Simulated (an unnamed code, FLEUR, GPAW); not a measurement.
One calculation of BaBrF, 3 ways

```xyz
6
Lattice="4.5080 0.0000 0.0000 0.0000 4.5080 0.0000 0.0000 0.0000 7.4410" Properties=species:S:1:pos:R:3 pbc="T T T"
Ba   -0.0267    2.2601    6.0021
Ba    2.2037    0.0220    1.4085
Br    0.0031    2.3052    2.6229
Br    2.2297   -0.0234    4.8173
F     2.1796    2.2513    0.0601
F     0.0248    0.0022   -0.0312
```

Atoms were shifted at random by some hundredths of an Å from the given cell, which wasn't relaxed again for these runs.

Alike in all runs: task single point; functional PBEsol; k mesh 6 × 6 × 4; occupations fermi-dirac, width 0.05 eV; no spin polarisation; no spin-orbit coupling. Pressure is positive in compression and, in plane waves, holds the error of the finite cutoff.

```json
{"program and potentials": "FLEUR, all-electron, FLAPW", "plane-wave cutoff (eV)": "-", "notes": "-", "band gap (eV)": "4.69", "pressure (GPa)": "-", "largest force (eV/Å)": "0.261"}
{"program and potentials": "GPAW, PAW data sets generated for this functional", "plane-wave cutoff (eV)": "800", "notes": "-", "band gap (eV)": "4.71", "pressure (GPa)": "-1.09", "largest force (eV/Å)": "0.282"}
{"program and potentials": "unnamed code, all-electron LAPW, scalar-relativistic", "plane-wave cutoff (eV)": "-", "notes": "-", "band gap (eV)": "4.69", "pressure (GPa)": "-1.20", "largest force (eV/Å)": "0.262"}
```

Force on atom 5 (F), eV/Å:

```csv
program and potentials,x,y,z
"FLEUR, all-electron, FLAPW",0.140,0.047,-0.216
"GPAW, PAW data sets generated for this functional",0.152,0.056,-0.231
"unnamed code, all-electron LAPW, scalar-relativistic",0.141,0.047,-0.216
```

The band gap spans 4.69 (FLEUR, all-electron, FLAPW) to 4.71 eV (GPAW, PAW data sets generated for this functional), with all-electron results at 4.69. The pressure spans -1.20 (unnamed code, all-electron LAPW, scalar-relativistic) to -1.09 GPa (GPAW, PAW data sets generated for this functional), with all-electron results at -1.20. Spin-orbit coupling, left out here, moves the band edges of heavy atoms.

The functional is the same throughout but for its coding, so the spread measures potentials, basis and numerics; runs on potential files found faulty are left out.

Wall times with 6 atoms in the input: PBEsol single point in the unnamed code, 1.8 min on 4 threads of AMD EPYC 7R43 (Zen 3). Time covers all that its run computed. The hosts were shared with other jobs. The unnamed code was a development build.
